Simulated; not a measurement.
RbO:

```
CELL_PARAMETERS angstrom
-2.10050 2.99150 3.53750
2.10050 -2.99150 3.53750
2.10050 2.99150 -3.53750
ATOMIC_POSITIONS crystal
Rb 0.25000 0.25000 0.00000
Rb 0.75000 0.75000 0.00000
O 0.37500 0.00000 0.37500
O 0.62500 0.00000 0.62500
```

```yaml
Program: an electronic-structure code
Task: single point
Functional: PBE
Potentials_or_basis: built-in PAW
Cutoff: "420 eV (not typed: the program's choice for these potentials)"
k_mesh: 8 × 8 × 8
Occupations: fermi-dirac, width 0.05 eV
Spin: no spin polarisation
```

On this cell: pressure 1.2 GPa; largest force 0.349 eV/Å; band gap on the k mesh 1.78 eV, indirect (least direct gap 1.88 eV).

The same run follows on a disturbed copy (atoms moved at random, drawn with an rms of 0.05 Å):

```
CELL_PARAMETERS angstrom
-2.10050 2.99150 3.53750
2.10050 -2.99150 3.53750
2.10050 2.99150 -3.53750
ATOMIC_POSITIONS crystal
Rb 0.25605 0.26909 0.01612
Rb 0.74966 0.74818 0.99459
O 0.37486 0.99851 0.37757
O 0.62443 0.99878 0.63169
```

Question: What does the disturbed cell give?

Answer: The energy moves by +0.7 meV/atom; pressure 1.2 GPa; largest force 0.227 eV/Å; band gap on the k mesh 1.81 eV, indirect (least direct gap 1.94 eV).

Forces on the atoms (eV/Å):
```
Rb  -0.128 -0.015  0.054
Rb   0.054  0.075 -0.207
O    0.051 -0.177  0.065
O    0.023  0.117  0.088
```

Stress tensor (GPa, compression positive):
```
 0.85 -0.02  0.38
-0.02  1.78 -0.01
 0.38 -0.01  0.97
```

Caveats: the cell's inner coordinates are idealised or old, which leaves forces on the atoms.

A k mesh can miss the band edges.

Timing: of two timed runs behind this (PBE single point; inputs of 4 atoms), the shorter took 4.5 s of wall time and the longer 30 s, on 2 threads of Arm Neoverse V1. Launch command: `dft run input.yaml --threads 2 --pin off --max-ram 5120MiB --backend cpu --events-out ev --progress --plain --runs-dir out`. The hosts were shared, and the program was a development build.
